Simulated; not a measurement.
A (100) slab of LiAl₃ (Pm-3m (No. 221)), 6 planes, outer planes LiAl (top) and Al (bottom), with 12 atoms (Li3Al9) in a surface cell of A = 16.009 Å², as cut from the bulk:

```yaml
crystal:
  lattice:
    - [4.00117, 0.00000, 0.00000]
    - [0.00000, 4.00117, 0.00000]
    - [0.00000, 0.00000, 25.00292]
  atoms:
    - { symbol: Al, position: [0.50000, 0.00000, 0.29996] }
    - { symbol: Al, position: [0.00000, 0.50000, 0.29996] }
    - { symbol: Li, position: [0.00000, 0.00000, 0.37998] }
    - { symbol: Al, position: [0.50000, 0.50000, 0.37998] }
    - { symbol: Al, position: [0.50000, 0.00000, 0.45999] }
    - { symbol: Al, position: [0.00000, 0.50000, 0.45999] }
    - { symbol: Li, position: [0.00000, 0.00000, 0.54001] }
    - { symbol: Al, position: [0.50000, 0.50000, 0.54001] }
    - { symbol: Al, position: [0.50000, 0.00000, 0.62002] }
    - { symbol: Al, position: [0.00000, 0.50000, 0.62002] }
    - { symbol: Li, position: [0.00000, 0.00000, 0.70004] }
    - { symbol: Al, position: [0.50000, 0.50000, 0.70004] }
```

The calculation used DFT PBEsol, scalar-relativistic, plane waves, PAW. Cutoff 420 eV; k points 9×9×1 on the computed 12-atom cell (Γ-centred); Gaussian smearing, width 0.10 eV; no spin polarisation. The cell repeats along c with a dipole correction in the vacuum.

Against the same 12 atoms in the bulk, the slab as cut lies 2.156 eV higher and the relaxed slab 2.108 eV higher.

Q: Work out the surface energy before and after relaxation.

A: The slab has two faces, so γ = (E_slab − N·E_bulk)/(2A), the mean of both. As cut: 2.156/(2 × 16.009) = 0.0673 eV/Å², and 1 eV/Å² = 16.02 J/m², so γ = 1.08 J/m². Relaxed: 2.108/(2 × 16.009) = 0.0658 eV/Å² = 1.05 J/m². Relaxation recovers 2 % of the cost of cutting.

Q: What is the ideal work of this cut, per area?

A: Griffith's ideal work is 2γ: 2.16 J/m² if the new faces stay rigid, 2.11 J/m² if they relax. One thickness was run, 6 planes, so γ can still shift with it.

Wall time of the runs, where recorded: PBEsol cell relaxation (4 atoms), 7 s; PBEsol single point (2 runs, 4 to 12 atoms), 1.2 to 17 s each; PBEsol relaxation (12 atoms), 49 s. They ran on one thread (processor not recorded). Launch command: `dft run input.yaml --threads 1 --pin off --max-ram 3072MiB --backend cpu --events-out ev --progress --plain --runs-dir out`. This isn't a like-for-like benchmark. The program was a development build.
